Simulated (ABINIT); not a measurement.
Runs of ABINIT 10.8.3 (patched build) on Nb2AsC. The structure is hexagonal, space group P6_3/mmc (No. 194). Conventional cell: a = 3.357 Å, b = 3.357 Å, c = 11.932 Å, α = 90.00°, β = 90.00°, γ = 120.00°. Around Nb (site symmetry 3m) lie 3 C at 2.24 Å. As (site symmetry -6m2) is surrounded by 6 Nb at 2.68 Å. C (site symmetry -3m) is surrounded by 6 Nb at 2.24 Å. The cell comes from a database or a generator and needn't be the stable form of this composition.

```tsv
task	level	potentials or basis	cell	gap on the mesh (eV)	pressure (GPa)	largest force (eV/Å)
single point	PBEsol	JTH PAW PBE v2.0	as given	none	-8.1	0.36
band structure	LDA	JTH PAW LDA v2.0	as given	none	(a)	0.44
band structure	PBEsol	JTH PAW PBE v2.0	as given	none	-8.1	0.36
single point	PBEsol	JTH PAW PBE v2.0	atoms moved at random, drawn with an rms of 0.05 Å	none	-7.7	0.88
```

Alike in all rows: no spin polarisation; k mesh 9 × 9 × 3; cutoff (eV) 517; smearing fermi-dirac 0.05 eV.

Problem. Estimate the missing entries.

Solution. (a) -11.9.

Caveats: the PAW data sets were made with another functional, which shifts forces and pressure a little (some runs).

A k mesh can miss the band edges, and the runs leave out spin-orbit coupling on As, Nb.

A gap of «none» marks a metal or a gap under the smearing width.

Wall time of the runs with 8 atoms in the input: PBEsol single point (2 runs), 74 s to 6.1 min each; LDA band structure, 6.8 min; PBEsol band structure, 7.1 min. They ran on 4 MPI ranks of Arm Neoverse V1. Launch command: `mpirun --bind-to none -np 4 abinit run.abi > log 2>&1`. This isn't a like-for-like benchmark. The hosts were shared with other jobs.
